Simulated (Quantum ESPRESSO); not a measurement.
# Sn (P1) in Quantum ESPRESSO: reference runs

Reference runs on Sn: the cell as given.

Everything below comes from runs of Quantum ESPRESSO 7.5. Logs are shortened: lines on timing, memory, paths and dates and some standing lists are left out, and cuts for length are marked.

## Step 1: The crystal as given

The typed cell holds 4 atoms: a = 4.590 Å, b = 4.590 Å, c = 7.950 Å, α = 73.22°, β = 73.22°, γ = 60.00°.

## Step 2: Single point, PBE

File pw.in:

```
&CONTROL
  calculation = 'scf'
  prefix = 'pwscf'
  outdir = './tmp'
  pseudo_dir = './pseudo'
  tprnfor = .true.
  tstress = .true.
  disk_io = 'nowf'
/
&SYSTEM
  ibrav = 0
  nat = 4
  ntyp = 1
  ecutwfc = 60
  ecutrho = 480
  nbnd = 38
  occupations = 'smearing'
  smearing = 'fd'
  degauss = 0.00367493
/
&ELECTRONS
  conv_thr = 8d-10
  electron_maxstep = 120
  mixing_beta = 0.5
/
ATOMIC_SPECIES
Sn   118.7100 Sn_pbe_v1.uspp.F.UPF
CELL_PARAMETERS angstrom
   0.0000000000   -3.2456000000   -3.2456000000
  -3.2456000000    0.0000000000   -3.2456000000
   3.2456000000    3.2456000000   -6.4912000000
ATOMIC_POSITIONS crystal
Sn     0.7295545000    0.5664691500    0.7901303000
Sn     0.2047748200    0.3536739200    0.1607674500
Sn     0.4100637000    0.3426120800    0.9380611200
Sn     0.9056069800    0.9872448600    0.3610411300
K_POINTS automatic
7 7 4 0 0 0
```

Potentials or basis: SSSP 1.3 efficiency PBE.

Started as:

```
> OMP_NUM_THREADS=1 pw.x -in pw.in > pw.out
```

pw.out:

```text
This program is part of the open-source Quantum ESPRESSO suite
     for quantum simulation of materials; please cite
[... 6 lines left out ...]
     --------------------
     sticks:   dense  smooth     PW     G-vecs:    dense   smooth      PW
     Sum        2491    1237    367               163905    57693    9271

     Using Slab Decomposition

     bravais-lattice index     =            0
     lattice parameter (alat)  =       8.6738  a.u.
     unit-cell volume          =     922.8722 (a.u.)^3
     number of atoms/cell      =            4
     number of atomic types    =            1
     number of electrons       =        56.00
     number of Kohn-Sham states=           38
     kinetic-energy cutoff     =      60.0000  Ry
     charge density cutoff     =     480.0000  Ry
     scf convergence threshold =      8.0E-10
     mixing beta               =       0.5000
     number of iterations used =            8  plain     mixing
     Exchange-correlation= SLA  PW   PBE  PBE
                           (   1   4   3   4   0   0   0)

     celldm(1)=   8.673789  celldm(2)=   0.000000  celldm(3)=   0.000000
     celldm(4)=   0.000000  celldm(5)=   0.000000  celldm(6)=   0.000000

     crystal axes: (cart. coord. in units of alat)
               a(1) = (   0.000000  -0.707107  -0.707107 )
               a(2) = (  -0.707107   0.000000  -0.707107 )
               a(3) = (   0.707107   0.707107  -1.414214 )

     reciprocal axes: (cart. coord. in units 2 pi/alat)
               b(1) = (  0.353553 -1.060660 -0.353553 )
               b(2) = ( -1.060660  0.353553 -0.353553 )
               b(3) = (  0.353553  0.353553 -0.353553 )

     PseudoPot. # 1 for Sn read from file:
     Sn_pbe_v1.uspp.F.UPF
     Pseudo is Ultrasoft + core correction, Zval = 14.0
     Generated by new atomic code, or converted to UPF format
     Using radial grid of  891 points,  6 beta functions with:
                l(1) =   0
                l(2) =   0
                l(3) =   1
                l(4) =   1
                l(5) =   2
                l(6) =   2
     Q(r) pseudized with  6 coefficients,  rinner =    1.200   1.200   1.200
                                                       1.200   1.200

     atomic species   valence    mass     pseudopotential
     Sn               14.00   118.71000     Sn( 1.00)

     No symmetry found

   Cartesian axes

     site n.     atom                  positions (alat units)
         1        Sn     tau(   1) = (   0.1581523   0.0428336  -2.0338401  )
         2        Sn     tau(   2) = (  -0.1364055  -0.0311179  -0.6222424  )
         3        Sn     tau(   3) = (   0.4210461   0.3733506  -1.8588409  )
         4        Sn     tau(   4) = (  -0.4427929  -0.3850662  -1.8490376  )

     number of k points=   255  Fermi-Dirac smearing, width (Ry)=  0.0037

     Number of k-points >= 100: set verbosity='high' to print them.

     Dense  grid:   163905 G-vectors     FFT dimensions: (  64,  64, 108)

     Smooth grid:    57693 G-vectors     FFT dimensions: (  45,  45,  75)

     Initial potential from superposition of free atoms

     starting charge      51.9998, renormalised to      56.0000
     Starting wfcs are   36 randomized atomic wfcs +    2 random wfcs

     Self-consistent Calculation

     iteration #  1     ecut=    60.00 Ry     beta= 0.50
     Davidson diagonalization with overlap
     ethr =  1.00E-02,  avg # of iterations =  6.8

     total energy              =    -650.16509698 Ry
     estimated scf accuracy    <       5.14590042 Ry

     iteration #  2     ecut=    60.00 Ry     beta= 0.50
     Davidson diagonalization with overlap
     ethr =  9.19E-03,  avg # of iterations =  2.0

     total energy              =    -651.24320376 Ry
     estimated scf accuracy    <       0.62388836 Ry

     iteration #  3     ecut=    60.00 Ry     beta= 0.50
     Davidson diagonalization with overlap
     ethr =  1.11E-03,  avg # of iterations =  2.2

     total energy              =    -651.38004106 Ry
     estimated scf accuracy    <       0.50214788 Ry

     iteration #  4     ecut=    60.00 Ry     beta= 0.50
     Davidson diagonalization with overlap
     ethr =  8.97E-04,  avg # of iterations =  2.0

     total energy              =    -651.46207369 Ry
     estimated scf accuracy    <       0.04903617 Ry

     iteration #  5     ecut=    60.00 Ry     beta= 0.50
     Davidson diagonalization with overlap
     ethr =  8.76E-05,  avg # of iterations =  3.6

     total energy              =    -651.46896744 Ry
     estimated scf accuracy    <       0.00527126 Ry

     iteration #  6     ecut=    60.00 Ry     beta= 0.50
     Davidson diagonalization with overlap
     ethr =  9.41E-06,  avg # of iterations =  4.7

     total energy              =    -651.46952690 Ry
     estimated scf accuracy    <       0.00019347 Ry

     iteration #  7     ecut=    60.00 Ry     beta= 0.50
     Davidson diagonalization with overlap
     ethr =  3.45E-07,  avg # of iterations =  2.9

     total energy              =    -651.46956580 Ry
     estimated scf accuracy    <       0.00001213 Ry

     iteration #  8     ecut=    60.00 Ry     beta= 0.50
     Davidson diagonalization with overlap
     ethr =  2.17E-08,  avg # of iterations =  2.4

     total energy              =    -651.46956777 Ry
     estimated scf accuracy    <       0.00000151 Ry

     iteration #  9     ecut=    60.00 Ry     beta= 0.50
     Davidson diagonalization with overlap
     ethr =  2.71E-09,  avg # of iterations =  2.0

     total energy              =    -651.46956794 Ry
     estimated scf accuracy    <       0.00000009 Ry

     iteration # 10     ecut=    60.00 Ry     beta= 0.50
     Davidson diagonalization with overlap
     ethr =  1.62E-10,  avg # of iterations =  2.2

     total energy              =    -651.46956796 Ry
     estimated scf accuracy    <          4.4E-09 Ry

     iteration # 11     ecut=    60.00 Ry     beta= 0.50
     Davidson diagonalization with overlap
     ethr =  7.89E-12,  avg # of iterations =  2.6

     End of self-consistent calculation

     Number of k-points >= 100: set verbosity='high' to print the bands.

     the Fermi energy is     7.7232 ev

!    total energy              =    -651.46956796 Ry
     estimated scf accuracy    <          4.1E-10 Ry
     smearing contrib. (-TS)   =      -0.00129769 Ry
     internal energy E=F+TS    =    -651.46827027 Ry

     The total energy is F=E-TS. E is the sum of the following terms:
     one-electron contribution =    -381.36468491 Ry
     hartree contribution      =     224.24953635 Ry
     xc contribution           =    -191.04136037 Ry
     ewald contribution        =    -303.31176134 Ry

     convergence has been achieved in  11 iterations

     Forces acting on atoms (cartesian axes, Ry/au):

     atom    1 type  1   force =    -0.39407023   -0.47587273   -0.23612768
     atom    2 type  1   force =     0.77177257    1.59641107   -1.01909318
     atom    3 type  1   force =    -0.46071603   -1.19920090    1.21334091
     atom    4 type  1   force =     0.08301370    0.07866257    0.04187995

     Total force =     2.785244     Total SCF correction =     0.000038

     Computing stress (Cartesian axis) and pressure

          total   stress  (Ry/bohr**3)                   (kbar)     P=      499.68
   0.00211037   0.00369815  -0.00074093          310.45      544.02     -108.99
   0.00369815   0.00620563  -0.00192078          544.02      912.88     -282.56
  -0.00074093  -0.00192078   0.00187429         -108.99     -282.56      275.72

=------------------------------------------------------------------------------=
   JOB DONE.
=------------------------------------------------------------------------------=
```

Run time: 13 min. Hardware: 1 thread of Intel Xeon Platinum 8488C (Sapphire Rapids), shared host; peak memory 1.7 GiB.

Results:

- Free energy: -8863.6950 eV
- Pressure: 50.0 GPa
- Largest force: 52.583 eV/Å
- Band gap on the k mesh: none (metal or under the smearing width)

Forces in eV/Å, atoms in the order of the input:
```
Sn  -10.132 -12.235  -6.071
Sn   19.843  41.045 -26.202
Sn  -11.845 -30.833  31.196
Sn    2.134   2.022   1.077
```

Stress tensor (GPa, compression positive):
```
 31.04  54.40 -10.90
 54.40  91.29 -28.26
-10.90 -28.26  27.57
```

Caveat: the pressure on the cell as given is tens of GPa; forces of over 1 eV/Å show positions far from the minimum, so gaps and moduli don't describe the material at rest.
